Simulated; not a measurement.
# Bands of Ra

```
Ra
1.0
    -2.57400    2.57400    2.57400
     2.57400   -2.57400    2.57400
     2.57400    2.57400   -2.57400
Ra
1
Direct
  0.00000 0.00000 0.00000
```

The cell is COD entry 1509139, as deposited and not checked against the literature; nothing was relaxed.

Level of theory: DFT, PBE, all-electron LAPW, Dirac equation with spin-orbit coupling.

The runs use a Γ-centred 11×11×11 k mesh, Fermi–Dirac smearing of 0.03 eV, basis error target 0.25 meV/atom, no spin polarisation.

Points in fractions of the reciprocal vectors of this cell: Γ (0, 0, 0), H (0.5, -0.5, 0.5), N (0, 0, 0.5), P (0.25, 0.25, 0.25). The path joins them by straight lines in the order Γ–H–N–Γ–P–H–P–N; legs that retrace an earlier one aren't tabulated. Energies are in eV from the Fermi level.

(1) Is there a gap?

(2) List the levels between -5 and 2.5 eV at the symmetry points.

## Answers

(1) none: bands cross the Fermi level, a metal.

(2) 
Γ: -3.14 (×2), 2.07 (×4), 2.29 (×2)
H: -0.48 (×4)
N: -1.06 (×2), 0.86 (×2), 1.38 (×2)
P: 0.28 (×2), 0.93 (×4)

Timing: the run behind this needed 56 s (wall time) on one thread (processor not recorded). The program was a development build.
